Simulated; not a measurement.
BiOI (started from an entry of an open crystallographic database) at its r2SCAN+rVV10 geometry, run in a PAW code at 4 levels of theory. Calculated for a static, non-magnetic cell.

The LDA input:
```yaml
crystal:
  lattice:
    - [3.9908510191, 0.0, 0.0]
    - [0.0, 3.9908510191, 0.0]
    - [0.0, 0.0, 9.2327558078]
  atoms:
    - { symbol: Bi, position: [0.0, 0.5, 0.131922976] }
    - { symbol: Bi, position: [0.5, 0.0, 0.868077024] }
    - { symbol: I, position: [0.0, 0.5, 0.668742928] }
    - { symbol: I, position: [0.5, 0.0, 0.331257072] }
    - { symbol: O, position: [0.0, 0.0, 0.0] }
    - { symbol: O, position: [0.5, 0.5, 0.0] }
kpoints:
  mp_grid: { grid: [6, 6, 4] }
  band_path:
    path:
      - [0.0, 0.0, 0.0]
      - [0.0, 0.5, 0.0]
      - [0.5, 0.5, 0.0]
      - [0.0, 0.0, 0.5]
      - [0.0, 0.5, 0.5]
      - [0.5, 0.5, 0.5]
      - [0.0, 0.416667, -0.5]
      - [0.0, 0.0, 0.273438]
    npoints: 1
hamiltonian:
  xc: lda
scf:
  occupations: { method: fixed }
  n_extra_bands: 5
output:
  forces: true
  stress: true
  eigenvalues: true
```

Main results, then, where recorded, the levels near the gap in eV from the Fermi energy (columns number the bands from 0), one row a point of the path (Γ, X, M, Z, R, A, Z–R (0.83), Γ–Z (0.55)):
```
Crystal: 6 atoms, lattice volume = 147.049 Å³
Symmetry: 16 space group operations
Space group: P4/nmm (ITA 129)
```
```
Basis set: ecut = 420 eV, 2879 PW (Γ)
k-points: 30 of 144
SCF 1 converged in 7 iterations: F = -39994.905170 eV  dr2 = 9.55e-8
Free energy (F): -39994.905170 eV
Fermi energy:    8.073060 eV
--- Forces (eV/Å), atoms counted from 1 ---
  atom   1  Bi      0.00000      0.00000    -0.10954
  atom   2  Bi      0.00000      0.00000      0.10954
  atom   3  I       0.00000      0.00000      0.16673
  atom   4  I       0.00000      0.00000    -0.16673
  atom   5  O       0.00000      0.00000      0.00000
  atom   6  O       0.00000      0.00000      0.00000
--- Stress (GPa, compression-positive) ---
       -2.692029       0.000000       0.000000
        0.000000      -2.692029       0.000000
        0.000000       0.000000      -2.028723
  P = ⅓ Tr σ = -2.4709 GPa (-24.709 kbar)
```
```tsv
band_35	band_36	band_37	band_38	band_39	band_40
-0.584	-0.554	-0.554	1.457	2.554	4.096
-0.602	-0.008	-0.008	3.838	3.838	4.061
-1.611	-0.847	-0.847	2.226	2.226	3.920
-0.331	-0.238	-0.238	1.471	1.949	3.870
-0.592	-0.011	-0.011	3.703	3.703	4.079
-1.636	-0.976	-0.976	2.850	2.850	4.066
-0.438	-0.142	0.033	3.556	3.951	3.958
-0.563	-0.325	-0.325	1.444	2.235	3.961
```

The LDA gap is indirect, 1.41 eV (Z–R (0.83 of the way from Z) to Γ–Z (0.50 of the way from Γ)), below the direct gap of 1.71 eV at Z.

Q: In the first input these blocks are replaced (the band path and keys that only write files left aside):
```yaml
hamiltonian:
  xc: r2scan
```
What comes out?

A:
```
Basis set: ecut = 500 eV, 3761 PW (Γ)
k-points: 30 of 144
SCF 1 converged in 7 iterations: F = -41016.390385 eV  dr2 = 6.82e-8
Free energy (F): -41016.390385 eV
Fermi energy:    8.105871 eV
--- Forces (eV/Å), atoms counted from 1 ---
  atom   1  Bi      0.00000      0.00000      0.01324
  atom   2  Bi      0.00000      0.00000    -0.01324
  atom   3  I       0.00000      0.00000    -0.00312
  atom   4  I       0.00000      0.00000      0.00312
  atom   5  O       0.00000      0.00000      0.00000
  atom   6  O       0.00000      0.00000      0.00000
--- Stress (GPa, compression-positive) ---
        1.091704       0.000000       0.000000
        0.000000       1.091704       0.000000
        0.000000       0.000000       1.131204
  P = ⅓ Tr σ = 1.1049 GPa (11.049 kbar)
```
```tsv
band_35	band_36	band_37	band_38	band_39	band_40
-0.587	-0.536	-0.536	1.992	3.086	4.657
-0.563	-0.006	-0.006	4.453	4.453	4.582
-1.648	-0.866	-0.866	2.737	2.737	4.495
-0.288	-0.241	-0.241	1.965	2.598	4.430
-0.562	-0.009	-0.009	4.338	4.338	4.600
-1.731	-0.983	-0.983	3.353	3.353	4.624
-0.388	-0.136	0.034	4.193	4.483	4.554
-0.494	-0.323	-0.323	1.967	2.820	4.520
```
r2SCAN gives an indirect gap of 1.93 eV, from Z–R (0.83 of the way from Z) to Z; the least direct gap is 2.21 eV at Z. The mean pressure is +1.10 GPa (compression positive), so r2SCAN would enlarge the cell's volume.

HSE06. Against the first input these blocks differ (the band path and keys that only write files left aside):
```yaml
kpoints:
  mp_grid: { grid: [4, 4, 2] }
hamiltonian:
  xc: hse06
```

```
Basis set: ecut = 420 eV, 2879 PW (Γ)
k-points: 12 of 32
SCF 1 stopped early in 4 iterations: F = -40954.473552 eV  dr2 = 1.26e-4
Exchange kernel: α = 0.2500, screened, ω = 0.2079 Å⁻¹, Wigner–Seitz truncation, v(0) = 1037.4916 eV·Å³, q-mesh 4×4×2
SCF 2 stopped early in 8 iterations: F = -40970.494324 eV  dr2 = 6.02e-6
hybrid outer 1: dexx = +2.448e-2 eV, tail = 9.10e-5 eV
SCF 3 converged in 6 iterations: F = -40970.493413 eV  dr2 = 1.77e-10
hybrid outer 2: dexx = +1.779e-6 eV, tail = 2.52e-8 eV, Δε = 4.10e-3 eV, ΔF = 1.21e-2 eV/Å
SCF 4 converged in 2 iterations: F = -40970.493413 eV  dr2 = 1.38e-10
hybrid outer 3: dexx = +4.612e-10 eV, tail = 3.16e-10 eV, Δε = 4.05e-5 eV, ΔF = 1.45e-4 eV/Å
Free energy (F): -40970.493413 eV
Fermi energy:    7.776876 eV
--- Forces (eV/Å), atoms counted from 1 ---
  atom   1  Bi      0.00000      0.00000    -0.11239
  atom   2  Bi      0.00000      0.00000      0.11239
  atom   3  I       0.00000      0.00000      0.08524
  atom   4  I       0.00000      0.00000    -0.08524
  atom   5  O       0.00000      0.00000      0.00000
  atom   6  O       0.00000      0.00000      0.00000
--- Stress (GPa, compression-positive) ---
        0.097621       0.000000       0.000000
        0.000000       0.097621       0.000000
        0.000000       0.000000       0.473379
  P = ⅓ Tr σ = 0.2229 GPa (2.229 kbar)
```
```tsv
band_35	band_36	band_37	band_38	band_39	band_40
-0.625	-0.565	-0.565	2.400	3.533	5.165
-0.616	0.000	0.000	4.894	4.894	5.099
-1.810	-0.917	-0.917	3.139	3.139	5.000
-0.281	-0.259	-0.259	2.370	3.002	4.927
-0.613	-0.003	-0.003	4.753	4.753	5.119
-2.080	-1.039	-1.039	3.790	3.790	5.160
-0.416	-0.137	0.041	4.596	4.997	5.010
-0.501	-0.345	-0.345	2.372	3.241	5.022
```

HSE06 gives an indirect gap of 2.33 eV, from Z–R (0.83 of the way from Z) to Z; the least direct gap is 2.63 eV at Z. The mean stress, +0.2 GPa, is small, and the program warns that its thresholds are loose for a hybrid's stress.

Q: Another run on the same cell gave
```
Basis set: ecut = 420 eV, 2879 PW (Γ)
k-points: 12 of 32
SCF 1 stopped early in 4 iterations: F = -40954.471150 eV  dr2 = 1.03e-4
SCF 2 stopped early in 9 iterations: F = -40958.712012 eV  dr2 = 5.11e-7
hybrid outer 1: dexx = +5.380e-3 eV, tail = 8.39e-6 eV
SCF 3 converged in 4 iterations: F = -40958.711874 eV  dr2 = 3.55e-10
hybrid outer 2: dexx = +9.599e-8 eV, tail = 1.69e-9 eV, Δε = 1.29e-3 eV, ΔF = 8.63e-4 eV/Å
Free energy (F): -40958.711874 eV
Fermi energy:    7.890055 eV
--- Forces (eV/Å), atoms counted from 1 ---
  atom   1  Bi      0.00000      0.00000      0.12391
  atom   2  Bi      0.00000      0.00000    -0.12391
  atom   3  I       0.00000      0.00000      0.01708
  atom   4  I       0.00000      0.00000    -0.01708
  atom   5  O       0.00000      0.00000      0.00000
  atom   6  O       0.00000      0.00000      0.00000
--- Stress (GPa, compression-positive) ---
        1.481880       0.000000       0.000000
        0.000000       1.481880       0.000000
        0.000000       0.000000       1.574739
  P = ⅓ Tr σ = 1.5128 GPa (15.128 kbar)
```
```tsv
band_35	band_36	band_37	band_38	band_39	band_40
-0.604	-0.556	-0.556	2.351	3.484	5.085
-0.595	0.000	0.000	4.806	4.806	5.020
-1.720	-0.885	-0.885	3.101	3.101	4.912
-0.290	-0.246	-0.246	2.335	2.934	4.849
-0.593	-0.003	-0.003	4.671	4.671	5.039
-1.868	-1.010	-1.010	3.742	3.742	5.064
-0.406	-0.135	0.042	4.513	4.919	4.928
-0.512	-0.332	-0.332	2.328	3.184	4.944
```
Which level of theory and mesh gave it?

A: It is DDH-PBE0, judged by the exchange loop and the size of the gap (a near hybrid could fit too), on 4×4×2; the blocks that differ from the first input, but for the band path:
```yaml
crystal:
  host: atoms
kpoints:
  mp_grid: { grid: [4, 4, 2] }
hamiltonian:
  xc:
    exchange: pbe
    correlation: pbe
    exx: { coeff: inverse_dielectric }
```
DDH-PBE0 gives an indirect gap of 2.29 eV, from Z–R (0.83 of the way from Z) to Γ–Z (0.55 of the way from Γ); the least direct gap is 2.58 eV at Z. The mean pressure at these positions is +1.5 GPa, compression counted positive. The stress of a hybrid is loosely converged here.

The hybrids run on coarser meshes, which limits their stresses and small splittings of levels.

Totals of different functionals can't be compared.

Spin-orbit coupling is left out; in compounds of Pb, Bi, Tl or Hg it can lower a gap by up to about 1 eV, split its edges or invert the bands.

The meshes of the hybrids are coarse, so their gaps aren't converged to the digits shown.

Time and hardware: 8 timed runs behind this (inputs of 6 atoms) took 6.7 s to 3.3 min of wall time each (median 63 s), on 2 threads of AMD EPYC 7R13 (Zen 3), plus one NVIDIA H100 GPU for 2 of the runs. Of these: LDA single point, 6.7 s on 2 threads; PBE band structure, 12 s on 2 threads; r2SCAN single point, 14 s on 2 threads; HSE06 single point, 1.7 min on one NVIDIA H100 GPU, with 2 threads; r2SCAN+rVV10 relaxation, 1.7 min on 2 threads. This isn't a like-for-like benchmark. The machines were shared, so the times are rough. The program was a development build.
